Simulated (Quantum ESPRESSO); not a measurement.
# RuN in Quantum ESPRESSO: convergence with k mesh

The system is RuN.

```xyz
2
Lattice="0.0000 2.2821 2.2821 2.2821 0.0000 2.2821 2.2821 2.2821 0.0000" Properties=species:S:1:pos:R:3 pbc="T T T"
Ru    0.0448    0.1404    0.1511
N     1.2422    1.1013    1.0710
```

The cell comes from a database or a generator and needn't be the stable form of this composition.

The cell isn't the ideal one: atoms moved at random, drawn with an rms of 0.1 Å.

- Program: Quantum ESPRESSO 7.5
- Task: single point
- Functional: LDA
- Potentials or basis: PseudoDojo 0.4.1 SR LDA stringent
- Cutoff: 1197 eV
- Density cutoff: 4789 eV
- k mesh: 1 × 1 × 1
- Occupations: gaussian, width 0.05 eV
- Spin: no spin polarisation

These are the settings of the first run; the series varies k mesh, with any setting tied to it.

Hardware: 1 thread of Arm Neoverse V1, on a shared host.

| k mesh | energy less the tightest run, at zero smearing (meV/atom) | pressure (GPa) | largest force (eV/Å) | SCF cycles | CPU time (s) | peak memory (GiB) |
| --- | --- | --- | --- | --- | --- | --- |
| 1 × 1 × 1 | -1708.93 | -53.42 | 3.083 | 9 | 1.1 | 0.05 |
| 2 × 2 × 2 | 619.44 | 13.33 | 1.824 | 10 | 5.1 | 0.05 |
| 4 × 4 × 4 | -21.84 | -5.52 | 3.860 | 9 | 19 | 0.06 |
| 5 × 5 × 5 | 12.43 | -5.24 | 3.471 | 10 | 37 | 0.07 |
| 6 × 6 × 6 | 2.75 | -5.26 | 3.906 | 10 | 65 | 0.1 |
| 7 × 7 × 7 | -3.40 | -5.48 | 3.566 | 9 | 91 | 0.14 |
| 8 × 8 × 8 | 3.80 | -5.35 | 3.659 | 10 | 150 | 0.19 |
| 10 × 10 × 10 | 0.61 | -5.37 | 3.630 | 10 | 300 | 0.33 |
| 11 × 11 × 11 | 0.00 | -5.35 | 3.691 | 10 | 400 | 0.42 |

Against the tightest run, the energy stays within 1 meV/atom from 10 × 10 × 10 on; the pressure stays within 0.1 GPa from 8 × 8 × 8 on. Not settled before the last step: the largest force (to 0.005 eV/Å). Meshes of other sizes hit other points, so gaps and Fermi surfaces needn't settle smoothly. The tightest run that finished is the yardstick and may itself not be fully converged.
